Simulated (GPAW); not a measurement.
Zr:

```
CELL_PARAMETERS angstrom
3.23200 0.00000 0.00000
-1.61600 2.79899 0.00000
0.00000 0.00000 5.14700
ATOMIC_POSITIONS crystal
Zr 0.66667 0.33333 0.75000
Zr 0.33333 0.66667 0.25000
```

* Program: GPAW 26.7.0
* Task: relaxation of cell and atoms
* Functional: PBE
* Dispersion: D3(BJ)
* Potentials or basis: GPAW PAW data sets (gpaw-data 1.2.1)
* Cutoff: 600 eV
* Basis: pw
* k mesh: 9 × 9 × 5
* Occupations: fermi-dirac, width 0.05 eV
* Spin: no spin polarisation

At the start: pressure -3.6 GPa; volume 23.28 Å³/atom.

Problem. How do energy, volume and symmetry change on relaxing?

Solution. Over 10 steps the energy falls by 10.1 meV/atom and the volume is 22.38 Å³/atom (-3.9 %); space group P6_3/mmc (No. 194, to 0.05 Å).

The path:
| step | energy change (eV) | largest force (eV/Å) | pressure (GPa) | volume (Å³) |
| --- | --- | --- | --- | --- |
| 1 | 0.0000 | 0.0000 | -3.64 | 46.56 |
| 2 | -0.0073 | 0.0000 | -2.94 | 46.19 |
| 3 | -0.0163 | 0.0000 | -1.64 | 45.54 |
| 4 | -0.0198 | 0.0000 | 0.07 | 44.74 |
| 5 | -0.0198 | 0.0000 | 0.06 | 44.74 |
| 6 | -0.0199 | 0.0001 | 0.06 | 44.74 |
| 7 | -0.0199 | 0.0000 | 0.04 | 44.74 |
| 8 | -0.0200 | 0.0000 | 0.03 | 44.75 |
| 9 | -0.0201 | 0.0000 | 0.01 | 44.76 |
| 10 | -0.0202 | 0.0000 | 0.00 | 44.76 |

Final structure:
```yaml
crystal:
  lattice:
    - [3.18325, 0.00000, 0.00000]
    - [-1.59163, 2.75678, 0.00000]
    - [0.00000, 0.00000, 5.10070]
  atoms:
    - { symbol: Zr, position: [0.66667, 0.33333, 0.75000] }
    - { symbol: Zr, position: [0.33333, 0.66667, 0.25000] }
```

Caveat: the real-space grid changes only in steps as the cell moves; pairwise dispersion overbinds metals, which lowers pressure and volume.

Cost: the PBE+D3(BJ) cell relaxation behind this (2 atoms in its input) needed 3.1 min (wall time) on one thread of Arm Neoverse V2. The host was shared with other jobs.
